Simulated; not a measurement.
PbO (Litharge): band structure with PBEsol

Crystal: PbO (Litharge).

```
Pb O
1.0
     3.99000    0.00000    0.00000
     0.00000    3.99000    0.00000
     0.00000    0.00000    5.01000
Pb O
2 2
Direct
  0.50000 0.00000 0.76000
  0.00000 0.50000 0.24000
  0.50000 0.50000 0.00000
  0.00000 0.00000 0.00000
```

* Program: an electronic-structure code
* Task: band structure
* Functional: PBEsol
* Potentials or basis: all-electron LAPW, scalar-relativistic
* Cutoff: 294 eV (chosen from the basis error)
* Basis error allowed: 0.002 eV/atom
* k mesh: 7 × 7 × 6
* Occupations: fermi-dirac, width 0.05 eV
* Spin: no spin polarisation

```yaml
Pressure: -0.9 GPa
Largest_force: 0.326 eV/Å
Band_gap_on_the_k_mesh: 1.36 eV, indirect (least direct gap 2.30 eV)
Band_gap_along_the_path: 1.09 eV, indirect (least direct gap 2.05 eV)
```

Forces on the atoms (eV/Å):
```
Pb   0.000  0.000  0.326
Pb   0.000  0.000 -0.326
O    0.000  0.000  0.000
O    0.000  0.000  0.000
```

Stress tensor (GPa, compression positive):
```
-0.76  0.00  0.00
 0.00 -0.76  0.00
 0.00  0.00 -1.14
```

Levels at the corners of the path, in eV from the valence-band top:
| point | band 51 | band 52 | band 53 | band 54 | band 55 | band 56 | band 57 | band 58 |
| --- | --- | --- | --- | --- | --- | --- | --- | --- |
| Γ | -1.66 | -1.58 | -1.58 | -0.01 | 2.36 | 5.52 | 5.52 | 5.52 |
| X | -2.93 | -2.93 | -1.66 | -1.66 | 3.34 | 3.34 | 6.57 | 6.57 |
| M | -1.66 | -1.66 | -0.96 | -0.96 | 1.09 | 1.09 | 5.17 | 5.17 |
| Γ | -1.66 | -1.58 | -1.58 | -0.01 | 2.36 | 5.52 | 5.52 | 5.52 |
| Z | -1.70 | -1.61 | -1.61 | -0.94 | 1.95 | 3.89 | 3.89 | 4.17 |
| R | -2.89 | -2.89 | -0.97 | -0.97 | 3.03 | 3.03 | 6.20 | 6.20 |
| A | -2.27 | -2.27 | -0.96 | -0.96 | 3.37 | 3.37 | 4.70 | 4.70 |
| Z | -1.70 | -1.61 | -1.61 | -0.94 | 1.95 | 3.89 | 3.89 | 4.17 |

It took 35 s on 2 threads of Arm Neoverse V2 (shared host), peak memory 0.58 GiB.

Caveat: spin-orbit coupling is left out, which as a rule narrows the gap of such compounds by several tenths of an eV; the mesh misses the band edges, which the band path finds closer together. Expect the measured gap to be larger: semilocal functionals such as PBEsol lack the derivative discontinuity.
